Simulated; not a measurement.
Input of a run:

Contents of input.yaml:

```yaml
crystal:
  lattice:
    - [4.458485, 0.0, 0.0]
    - [0.0, 4.458485, 0.0]
    - [0.0, 0.0, 3.756109]
  atoms:
    - { symbol: La, position: [0.0, 0.5, 0.73851] }
    - { symbol: La, position: [0.5, 0.0, 0.26149] }
    - { symbol: "N", position: [0.0, 0.0, 0.0] }
    - { symbol: "N", position: [0.5, 0.5, 0.0] }
kpoints:
  mp_grid: { grid: [6, 6, 7] }
  band_path:
    path:
      - [0.0, 0.0, 0.0]
      - [0.0, 0.5, 0.0]
      - [0.5, 0.5, 0.0]
      - [0.0, 0.0, 0.0]
      - [0.0, 0.0, 0.5]
      - [0.0, 0.5, 0.5]
      - [0.5, 0.5, 0.5]
      - [0.0, 0.0, 0.5]
    npoints: 12
scf:
  occupations: { method: fermi_dirac, width: 0.05 }
hamiltonian:
  xc: pbesol
  pseudopotentials: { kind: all_electron, lapw: { basis_error: 0.002 } }
output:
  forces: true
  stress: true
  eigenvalues: true
```

Potentials or basis: all-electron LAPW, scalar-relativistic.

Command:

```console
$ dft run input.yaml --threads 4 --pin off --max-ram 12288MiB --backend cpu --events-out ev --progress --plain --runs-dir out
```

What does it give for the largest force?

0.143 eV/Å.

Estimate the band gap along the path.

1.60 eV, indirect (least direct gap 1.90 eV).

Estimate the pressure.

-4.1 GPa.

Predict the band gap on the k mesh.

1.63 eV, indirect (least direct gap 1.90 eV).

Forces in eV/Å, atoms in the order of the input:
```
La   0.000  0.000  0.143
La   0.000  0.000 -0.143
N    0.000  0.000  0.000
N    0.000  0.000  0.000
```

Caveat: spin-orbit coupling is left out, which moves the levels of the heavy elements.

Timing: a run of the PBEsol band structure behind this (4 atoms in its input) needed 24 s on 4 threads of Intel Xeon at 2.5 GHz (Skylake/Cascade Lake), with a peak memory of 0.47 GiB. The host was shared, so the time is rough. The program was a development build.
